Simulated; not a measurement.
Runs of the program on CaSi2. It takes space group R-3m (No. 166, trigonal). The conventional cell has a = 3.838 Å, b = 3.838 Å, c = 15.836 Å, α = 90.00°, β = 90.00°, γ = 120.00°. Ca (site symmetry -3m) has 8 Si at 3.10 to 3.12 Å as nearest neighbours. Si (site symmetry 3m) is surrounded by 3 Si at 2.41 Å. The cell is a database's computed one.

```tsv
task	level	k mesh	smearing	atoms under strain	points for each segment of the path	mesh quality	gap on the mesh (eV)	pressure (GPa)	largest force (eV/Å)
elastic constants	PBEsol	6 × 6 × 6	fermi-dirac 0.05 eV	clamped	-	not flagged	none	(c)	0.01
electron localisation function	BLYP+D4	8 × 8 × 8	fermi-dirac 0.02 eV	-	-	not flagged	none	-0.7	(b)
band structure	HSE06	4 × 4 × 4	fermi-dirac 0.05 eV	-	4	coarse	none	0.0	-
single point	PBE	8 × 8 × 8	gaussian 0.1 eV	-	-	not flagged	none	0.3	0.10
single point	PBE	8 × 8 × 8	gaussian 0.05 eV	-	-	not flagged	none	(a)	0.12
band structure	HSE03	4 × 4 × 4	fermi-dirac 0.05 eV	-	4	coarse	none	0.2	0.01
```

Alike in all rows: potentials or basis built-in PAW; no spin polarisation; cell as given; cutoff (eV) 420.

Q: Fill in the values left out.

A: (a) 0.4; (b) 0.22; (c) -1.5.

Caveats: some runs use coarse meshes; the PAW data sets come from PBE, with cores solved anew for the run's functional, which leaves a small shift of forces and pressure (some runs); the thresholds are loose for stress (some runs); elastic constants of metals need much finer meshes, so these are rough (some runs); pairwise dispersion overbinds metals, which lowers pressure and volume (some runs).

A gap of «none» marks a metal or a gap under the smearing width.

Run times: 6 timed runs behind this (inputs of 3 atoms) took 1.4 to 90 s of wall time each (median 5.2 s), on 2 threads of Intel Xeon Platinum 8488C (Sapphire Rapids). Among them: PBE single point (2 runs), 1.4 to 1.6 s each; PBEsol elastic-constant run, 8.6 s; HSE06 band structure, 89 s; HSE03 band structure, 90 s. The times give a sense of scale, and aren't a controlled comparison. The hosts were shared with other jobs. The program was a development build.
